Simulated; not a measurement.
Runs of the program on Ga. The structure is monoclinic, space group P2_1/m (No. 11). Conventional cell: a = 2.778 Å, b = 3.282 Å, c = 4.210 Å, α = 90.00°, β = 108.61°, γ = 90.00°. Ga (site symmetry m) is surrounded by 8 Ga at 2.71 to 2.84 Å. This isn't the form of Ga at room conditions, which is orthorhombic.

```tsv
task	level	potentials or basis	spin	cell	k mesh	cutoff (eV)	pressure (GPa)	V0 of scaled cells (Å³/atom)	relaxed volume (Å³/atom)	B0 (GPa)	largest force (eV/Å)
band structure	LDA	all-electron LAPW, relativistic spinors	SOC, no magnetisation	as given	7 × 6 × 5	251	-2.7	-	-	-	0.13
equation of state	r2SCAN	all-electron LAPW, scalar-relativistic	off	as given	10 × 8 × 7	-	-	(b)	-	61	-
band structure	LDA	all-electron LAPW, scalar-relativistic	off	as given	7 × 6 × 5	251	-2.7	-	-	-	0.13
relaxation of cell and atoms	LDA	all-electron LAPW, relativistic spinors	SOC, no magnetisation	relaxed	7 × 6 × 5	-	0.0	-	17.37	-	-
relaxation of cell and atoms	LDA	all-electron LAPW, scalar-relativistic	off	relaxed	7 × 6 × 5	-	0.0	-	17.38	-	-
equation of state	LDA	all-electron LAPW, scalar-relativistic	off	as given	10 × 8 × 7	-	-	(a)	-	65	-
```

Alike in all rows: smearing fermi-dirac 0.05 eV; basis error allowed 0.001 eV/atom.

Task: Fill in the values left out.

Result: (a) 17.36; (b) 18.16.

Caveats: the k mesh is thin for a metal, which can move the energy by tens of meV per atom (some runs); the cell was scaled at fixed shape and fractional positions, which overstates the stiffness of a crystal with free parameters, most of all of layers and chains (some runs).

Runs at the PBE level aren't shown here.

Wall times with 2 atoms in the input: LDA band structure, 17 s; LDA cell relaxation, 1.7 min; LDA band structure with spin-orbit coupling, 2.6 min; LDA equation of state, 2.8 min; r2SCAN equation of state, 3.3 min; LDA cell relaxation with spin-orbit coupling, 20 min. They ran on one thread of AMD EPYC 7R43 (Zen 3) or Arm Neoverse V1. Each time covers all that its run computed. The hosts were shared, so the times are rough. The program was a development build.
